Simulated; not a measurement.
Structures of SiAs: which is lowest?

Plane-wave DFT with scalar-relativistic PAW potentials, cutoff 500 eV, Γ-centred meshes chosen by cell and gap, Gaussian smearing with energies taken to zero width. Every cell was relaxed (cell and atoms) in a run of its own, within the symmetry of its start. Functional: r2SCAN.

Relaxed structures (starts from databases or built by putting these elements on another compound's sites):
A. P-6m2, 2 atoms in the computed cell, a = 3.508 Å, c = 3.342 Å; sites (symmetry × multiplicity) Si -6m2 × 1, As -6m2 × 1; start: built
B. P6_3mc, 4 atoms in the computed cell, a = 4.261 Å, c = 5.407 Å; sites (symmetry × multiplicity) Si 3m. × 2, As 3m. × 2; start: built

Task: Rank them by energy. Could pressure change the order?

Result:
| structure | group | E − E(lowest) (meV/atom) | V (Å³/atom) | gap on mesh (eV) |
| --- | --- | --- | --- | --- |
| B | P6_3mc | 0.0 | 21.25 | 0.00 |
| A | P-6m2 | 214 | 17.81 | 0.00 |

B is lowest, 214 meV/atom under A. A is denser by 3.44 Å³/atom, so pressure favours it: ΔE/ΔV, with ΔE in eV and 1 eV/Å³ = 160.2 GPa, gives about 10 GPa for equal enthalpy if both cells were rigid, a rough figure since the two compress differently. Other structures may lie lower than all of these, and vibrations aren't counted.

Timing: of two timed runs behind this (r2SCAN cell relaxation; inputs of 2 to 4 atoms), the shorter took 2.3 min of wall time and the longer 8.5 min, on one thread of Arm Neoverse V1 or Intel Xeon Platinum 8488C (Sapphire Rapids). The hosts were shared, so the times are rough. The program was a development build.
